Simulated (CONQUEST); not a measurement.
AgI under changes of volume

One of the cells (33.902 Å³/atom); the others are scaled copies at fixed shape and fractional positions:

```
I Ag
1.0
     4.57710    0.00000    0.00000
     0.00000    4.57710    0.00000
     0.00000    0.00000    6.47300
I Ag
2 2
Cartesian
  0.0000 2.2886 1.6182
  2.2886 0.0000 4.8548
  0.0000 0.0000 0.0000
  2.2886 2.2886 3.2365
```


| Quantity | Value |
| --- | --- |
| Program | CONQUEST 1.3 |
| Functional | PBEsol |
| Potentials or basis | PseudoDojo NC PBEsol, DZP, grid of 48 × 48 × 64 points |
| k mesh | 6 × 6 × 4 |
| Occupations | fermi-dirac, width 0.05 eV |
| Spin | no spin polarisation |

```csv
volume (Å³/atom),energy over the lowest point (meV/atom),pressure (GPa),gap on the mesh (eV)
31.868,?,?,?
32.546,13.73,2.3,1.47
33.224,5.97,1.4,1.47
33.902,1.46,0.7,1.46
34.580,0.00,0.0,1.45
35.258,1.13,-0.5,1.45
35.936,4.45,-1.1,1.45
```

Task: What does the run at 31.868 Å³/atom give?

Result: Energy over the lowest point 25.29 meV/atom; pressure 3.2 GPa; gap on the mesh 1.49 eV.

Worked out: A Birch-Murnaghan fit of order 3 (a polynomial in V^(-2/3)) to the other rows has its minimum at 34.62 Å³/atom with B0 = V·E''(V) = 31 GPa and B' = 5.8. It gives 25.39 meV/atom at 31.868 Å³/atom, against the run's 25.29, and -dE/dV = 3.2 GPa, against 3.2. A straight line through the other rows of the gap, of slope -0.246 eV per unit of ln V, extrapolates to 1.48 eV, against the run's 1.49.

Energies are extrapolated to zero smearing.

Caveats: spin-orbit coupling is left out, which moves the levels of the heavy elements; the basis of atomic orbitals isn't converged, which shifts pressures, moduli and gaps.

A mesh can miss the band edges.

Time and hardware: 7 timed runs behind this (PBEsol equation of state) took 47 to 67 s of wall time each (median 62 s), on one thread of Intel Xeon Platinum 8259CL (Skylake/Cascade Lake). Launch command: `OMP_NUM_THREADS=1 Conquest`. The hosts were shared, so the times are rough.
